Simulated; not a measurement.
**NaSrPO4 — field gradients at the nuclei**

The cell is a computed structure from the Materials Project (it need not be an observed phase), atoms as given.

```
Na Sr P O
1.0
     7.11679    0.00000    0.00000
     0.00000    5.50831    0.00000
     0.00000    0.00000    9.77444
Na Sr P O
4 4 4 16
Cartesian
  1.2424 1.3771 4.1921
  5.8744 4.1312 5.5823
  2.3160 4.1312 9.0793
  4.8007 1.3771 0.6951
  3.4938 1.3771 6.8271
  3.6230 4.1312 2.9474
  0.0646 4.1312 1.9399
  7.0522 1.3771 7.8346
  1.6397 1.3771 0.7735
  5.4771 4.1312 9.0010
  1.9187 4.1312 5.6607
  5.1981 1.3771 4.1137
  2.1603 2.6531 1.4894
  4.9565 2.8553 8.2851
  1.3981 2.8553 6.3766
  4.9565 5.4072 8.2851
  5.7187 2.6531 3.3978
  2.1603 0.1011 1.4894
  5.7187 0.1011 3.3978
  1.3981 5.4072 6.3766
  0.0823 1.3771 0.7587
  7.0345 4.1312 9.0158
  3.4761 4.1312 5.6459
  3.6407 1.3771 4.1286
  5.7296 1.3771 5.5881
  1.3872 4.1312 4.1863
  4.9456 4.1312 0.7009
  2.1712 1.3771 9.0736
```

Sites (sets of like atoms) are named by element and the number of their first atom in this list.

Method: Kohn–Sham DFT, r2SCAN, plane waves and PAW, scalar-relativistic, 500 eV cutoff, Γ-centred 3×4×2 k-points, Fermi–Dirac smearing 0.02 eV.

V_zz is the principal component of the electric field gradient with the largest magnitude, η = (V_xx − V_yy)/V_zz and C_Q = eQV_zz/h. Directions are in the Cartesian axes of the cell vectors above, for the atom listed; none is given where the gradient is under 0.02 or η is above 0.95.

```json
{"site": "Na", "first atom": "1", "first shell": "1 O at 2.40 Å; also 9 O at 2.64–3.13 Å", "V_zz (10²¹ V/m²)": "0.42", "η": "0.70", "direction of V_zz (x, y, z)": "0.38 0.00 0.93"}
{"site": "Sr", "first atom": "5", "first shell": "9 O at 2.54–3.00 Å", "V_zz (10²¹ V/m²)": "4.72", "η": "0.93", "direction of V_zz (x, y, z)": "0.00 1.00 0.00"}
{"site": "P", "first atom": "9", "first shell": "4 O at 1.55–1.57 Å", "V_zz (10²¹ V/m²)": "0.54", "η": "0.26", "direction of V_zz (x, y, z)": "-0.35 0.00 0.94"}
{"site": "O13", "first atom": "13", "first shell": "1 P at 1.55 Å; also 2 Sr at 2.54–2.60 Å, 3 Na at 2.64–3.13 Å", "V_zz (10²¹ V/m²)": "8.04", "η": "0.08", "direction of V_zz (x, y, z)": "0.33 0.83 0.46"}
{"site": "O21", "first atom": "21", "first shell": "1 P at 1.56 Å; also 1 Na at 2.40 Å, 3 Sr at 2.70–3.00 Å", "V_zz (10²¹ V/m²)": "8.49", "η": "0.02", "direction of V_zz (x, y, z)": "1.00 0.00 0.03"}
{"site": "O25", "first atom": "25", "first shell": "1 P at 1.57 Å; also 2 Sr at 2.56–2.61 Å, 3 Na at 2.76–2.98 Å", "V_zz (10²¹ V/m²)": "8.38", "η": "0.06", "direction of V_zz (x, y, z)": "0.33 0.00 0.94"}
```

At O13, O21 and O25 V_zz points along its bond to P (within 2°) in each case.

The largest force is 0.6 eV/Å, so the atoms aren't at the calculated equilibrium and relaxing them would move these values. Without spin–orbit coupling (the program notes it for Sr) the gradients can shift by some per cent, and by up to a factor of two, as the program warns.

The run took 2.1 min of wall time (2.1 min of CPU time) and 1.6 GiB at its peak, on 1 thread of Intel Xeon Platinum 8259CL CPU @ 2.50GHz (Skylake/Cascade Lake) (x86_64; 44 cores open to the job, memory cap 2.5 GiB, no GPU), a shared host with a load of 0.5 a core.
